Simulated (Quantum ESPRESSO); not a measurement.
## InAgSe2: equation of state with PBE

InAgSe2:

```
In Ag Se
1.0
    -3.04500    3.04500    5.83500
     3.04500   -3.04500    5.83500
     3.04500    3.04500   -5.83500
In Ag Se
2 2 4
Direct
  0.25000 0.75000 0.50000
  0.50000 0.50000 0.00000
  0.75000 0.25000 0.50000
  0.00000 0.00000 0.00000
  0.12500 0.62500 0.00000
  0.87500 0.87500 0.50000
  0.62500 0.12500 0.00000
  0.37500 0.37500 0.50000
```

* Program: Quantum ESPRESSO 7.5
* Task: equation of state
* Functional: PBE
* Potentials or basis: SSSP 1.3 efficiency PBE
* Cutoff: 816 eV
* Density cutoff: 5987 eV
* k mesh: 6 × 6 × 6
* Occupations: fermi-dirac, width 0.05 eV
* Spin: no spin polarisation

* Equilibrium volume: 28.88 Å³/atom (rough: see the caveat)
* Bulk modulus at fixed shape and positions: 47 GPa (rough)

Energy against volume, from the lowest point:
```tsv
volume (Å³/atom)	energy (meV/atom)
25.428	74.41
25.969	49.86
26.510	30.68
27.051	16.31
27.592	6.23
28.133	0.00
```

All runs of the series together: 40 min on 2 threads of Arm Neoverse V1, on a shared host.

Caveat: the minimum lies near or beyond the end of the volumes run; the cell was scaled at fixed shape and fractional positions, which overstates the stiffness of a crystal with free parameters, most of all of layers and chains.
